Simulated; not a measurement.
Crystal: TiO.

```
Ti O
1.0
     4.98909    0.00000    0.00000
    -2.49454    4.32068    0.00000
     0.00000    0.00000    2.87331
Ti O
3 3
Cartesian
  0.0000 0.0000 0.0000
  0.0000 2.8805 1.4367
  2.4945 1.4402 1.4367
  -0.9839 1.7043 0.0000
  1.9679 0.0000 0.0000
  1.5106 2.6164 0.0000
```

The cell comes from a database or a generator and needn't be the stable form of this composition.

Base run:

* Program: an electronic-structure code
* Functional: PBEsol
* Potentials or basis: built-in PAW
* Cutoff: 420 eV
* Density cutoff: 1680 eV
* k mesh: 6 × 6 × 9
* Occupations: fermi-dirac, width 0.05 eV
* Spin: no spin polarisation
* Hubbard terms: Ti d U = 8 eV

Its results: pressure 30.2 GPa; largest force 0.807 eV/Å.

Problem. The run is repeated on the same cell with these changes: hubbard terms from Ti d U = 8 eV to Ti d U = 4 eV. What comes out?

Solution. Pressure 0.5 GPa; largest force 0.094 eV/Å.

Caveats: U without spin polarisation on a metal has little footing; the PAW data sets come from PBE, with cores solved anew for the run's functional, which leaves a small shift of forces and pressure; the pressure on the cell as given is tens of GPa (some runs).

Not every run made on this cell is shown here.

Time and hardware: of two timed runs behind this (PBEsol+U band structure; inputs of 6 atoms), the shorter needed 24 s of wall time and the longer 29 s, on 2 threads of Arm Neoverse V1. Launch command: `dft run input.yaml --threads 2 --pin off --max-ram 5632MiB --backend cpu --events-out ev --progress --plain --runs-dir out`. The hosts were shared with other jobs. The program was a development build.
